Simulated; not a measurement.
Input and command of a plane-wave DFT calculation:

```yaml
crystal:
  lattice:
    - [7.2979625774, 0.0, 0.0]
    - [-3.6489812887, 6.3202209879, 0.0]
    - [0.0, 0.0, 5.0644753767]
  atoms:
    - { symbol: Si, position: [0.3942018296, 0.3942018296, 0.75] }
    - { symbol: Si, position: [0.6057981704, 0.0, 0.75] }
    - { symbol: Si, position: [0.0, 0.6057981704, 0.75] }
    - { symbol: Si, position: [0.6057981704, 0.6057981704, 0.25] }
    - { symbol: Si, position: [0.3942018296, 0.0, 0.25] }
    - { symbol: Si, position: [0.0, 0.3942018296, 0.25] }
    - { symbol: Mo, position: [0.6666666667, 0.3333333333, 0.0] }
    - { symbol: Mo, position: [0.3333333333, 0.6666666667, 0.0] }
    - { symbol: Mo, position: [0.3333333333, 0.6666666667, 0.5] }
    - { symbol: Mo, position: [0.6666666667, 0.3333333333, 0.5] }
    - { symbol: Mo, position: [0.7600327748, 0.7600327748, 0.75] }
    - { symbol: Mo, position: [0.2399672252, 0.0, 0.75] }
    - { symbol: Mo, position: [0.0, 0.2399672252, 0.75] }
    - { symbol: Mo, position: [0.2399672252, 0.2399672252, 0.25] }
    - { symbol: Mo, position: [0.7600327748, 0.0, 0.25] }
    - { symbol: Mo, position: [0.0, 0.7600327748, 0.25] }
basis:
  ecutwfc: 420
kpoints:
  mp_grid: { grid: [3, 3, 4], shift: [0.0, 0.0, 0.5] }
hamiltonian:
  xc: pbe
scf:
  occupations: { method: fermi_dirac, width: 0.2585 }
output:
  forces: true
  stress: true
  eigenvalues: true
```

```bash
dft run input.yaml --threads 4 --pin off --max-ram 9216MiB --backend cpu --events-out ev --progress --plain --runs-dir out
```

Processor: Intel(R) Xeon(R) Processor @ 2.70GHz, 4 threads, on a host shared with other jobs.

Q: Estimate time, memory and problem size.

A: About 3.9 s on 4 threads of Intel(R) Xeon(R) Processor @ 2.70GHz, with other jobs on the host, peak memory 0.91 GiB. It solves 110 bands at 6 k points (the mesh reduced by symmetry) with about 4529 plane waves, in 6 SCF iterations.
